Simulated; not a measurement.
## BaTiO3 with arsenic replacing O, one structure, two calculations

Cell: a supercell of BaTiO3 (cubic perovskite type, Pm-3m) built from a refined structure from the COD, with the ions relaxed around the defect (PBE).

Space group P4/mmm (No. 123); a = 8.0120, c = 8.0120 Å.

```
site  Wyckoff  site symmetry       x       y       z
 Ba1       4j           m.2m  0.2593  0.2593  0.0000
 Ba5       4k           m.2m  0.2528  0.2528  0.5000
 Ti9       2g            4mm  0.0000  0.0000  0.7269
Ti10       4i           2mm.  0.0000  0.5000  0.7465
Ti12       2h            4mm  0.5000  0.5000  0.7478
  As       1a          4/mmm  0.0000  0.0000  0.0000
 O18       2f           mmm.  0.0000  0.5000  0.0000
 O20       1c          4/mmm  0.5000  0.5000  0.0000
 O21       1b          4/mmm  0.0000  0.0000  0.5000
 O22       2e           mmm.  0.0000  0.5000  0.5000
 O24       1d          4/mmm  0.5000  0.5000  0.5000
 O25       8s            .m.  0.2563  0.0000  0.7350
 O26       8t            .m.  0.2527  0.5000  0.7500
```

One atom of each set is listed.

First run. The numbers come from a DFT calculation (PBE, plane waves and PAW, scalar-relativistic, 420 eV cutoff, Γ-centred 3×3×3 k-points, Fermi–Dirac smearing 0.01 eV, cell charge -1).

```json
{"site": "Ba1", "V_zz (10²¹ V/m²)": "-3.61", "η": "0.18"}
{"site": "Ba5", "V_zz (10²¹ V/m²)": "2.20", "η": "0.11"}
{"site": "Ti9", "V_zz (10²¹ V/m²)": "-11.86", "η": "0.00"}
{"site": "Ti10", "V_zz (10²¹ V/m²)": "-3.56", "η": "0.85"}
{"site": "Ti12", "V_zz (10²¹ V/m²)": "1.40", "η": "0.00"}
{"site": "As", "V_zz (10²¹ V/m²)": "-17.24", "η": "0.00"}
{"site": "O18", "V_zz (10²¹ V/m²)": "2.61", "η": "0.58"}
{"site": "O20", "V_zz (10²¹ V/m²)": "3.25", "η": "0.00"}
{"site": "O21", "V_zz (10²¹ V/m²)": "-1.63", "η": "0.00"}
{"site": "O22", "V_zz (10²¹ V/m²)": "-3.52", "η": "0.52"}
{"site": "O24", "V_zz (10²¹ V/m²)": "2.59", "η": "0.00"}
{"site": "O25", "V_zz (10²¹ V/m²)": "2.23", "η": "0.71"}
{"site": "O26", "V_zz (10²¹ V/m²)": "2.63", "η": "0.41"}
```

Second run. The same atoms and settings, except that the functional is r2SCAN and the cutoff is 500 eV.

(1) What does the second run give?

Results:

(1) 

```csv
site,V_zz,η,change of V_zz
Ba1,-4.07,0.19,-0.46
Ba5,2.25,0.13,+0.05
Ti9,-11.92,0.00,-0.06
Ti10,-3.56,0.81,0.00
Ti12,1.39,0.00,-0.01
As,-16.04,0.00,+1.20
O18,2.97,0.45,+0.36
O20,3.68,0.00,+0.43
O21,-1.56,0.00,+0.07
O22,-3.77,0.63,-0.25
O24,2.98,0.00,+0.39
O25,2.58,0.64,+0.35
O26,3.03,0.35,+0.40
```

The largest change of V_zz is on As, from -17.24 to -16.04. In per cent, |V_zz| changes by +3 to +13 on Ba, -1 to 0 on Ti, -7 on As, -4 to +16 on O (all sites that start above 0.5).

The defect repeats with the cell of 40 atoms, so it feels its images: sites between two images don't show the values beside a lone defect, and zeros or small values of η there can come from the images' arrangement. O carries a gradient in the pure host already, so the values there aren't the defect's effect alone. The relaxation keeps the site symmetry 4/mmm of the start, so the impurity can't leave its site, and an angle of 180° at it is imposed, not found; a start off the site could end lower. This high-symmetry form of BaTiO3 is unstable when cold, to polar off-centring of Ti. The symmetry of the cell holds that distortion back, wholly or in part, and it would change the field gradients, the more the larger the distortion. A uniform background compensates the cell's charge. Without spin–orbit coupling (the program notes it for Ba) the gradients can shift by some per cent, and by up to a factor of two, as the program warns.
For the first run: The cell keeps the host's lattice, where the PBE pressure is 8 GPa (in a charged cell this depends on the convention for the mean potential).

Cost: of two timed runs behind this (inputs of 40 atoms), the shorter needed 2.9 min of wall time and the longer 5.2 min, on one thread of Arm Neoverse V1. Launch command: `dft run input.yaml --threads 1 --pin off --max-ram 3072MiB --backend cpu --events-out ev --progress --plain --runs-dir out`. The machines were shared, so the times are rough. The program was a development build.
